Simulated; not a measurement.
# Structures of Ta$_{5}$Ga$_{3}$: which is lowest?

Plane-wave DFT with scalar-relativistic PAW potentials, cutoff 420 eV, Γ-centred meshes chosen by cell and gap, Gaussian smearing with energies taken to zero width. Every cell was relaxed (cell and atoms) in a run of its own, within the symmetry of its start. Functional: PBE.

Relaxed structures (starts from databases or built by putting these elements on another compound's sites):
A. I4/mcm, 16 atoms in the computed cell, a = 10.271 Å, c = 5.124 Å; sites (symmetry × multiplicity) Ta -42m × 4 + m.. × 16, Ga 422 × 4 + m.2m × 8; start: database
B. P6_3/mcm, 16 atoms in the computed cell, a = 7.731 Å, c = 5.283 Å; sites (symmetry × multiplicity) Ta 3.2 × 4 + m2m × 6, Ga m2m × 6; start: database

Q: Rank them by energy. Could pressure change the order?

A:
| structure | group | E − E(lowest) (meV/atom) | V (Å³/atom) | gap on mesh (eV) |
| --- | --- | --- | --- | --- |
| A | I4/mcm | 0.0 | 16.89 | 0.00 |
| B | P6_3/mcm | 87 | 17.09 | 0.00 |

A is lowest, 87 meV/atom under B. The lowest is also the densest of these, so pressure wouldn't bring one of the others in at first order. Other structures may lie lower than all of these, and vibrations aren't counted.

Spin-orbit coupling is left out, which matters for the bands of heavy elements.

Timing: of two timed runs behind this (PBE cell relaxation; inputs of 16 atoms), the shorter needed 2.1 min of wall time and the longer 6.3 min, on 1 to 4 threads of Arm Neoverse V1 (where recorded). Launch command of the longer: `dft run input.yaml --threads 1 --pin off --max-ram 2560MiB --backend cpu --events-out ev --progress --plain --runs-dir out`. Some hosts were shared, and the program was a development build.
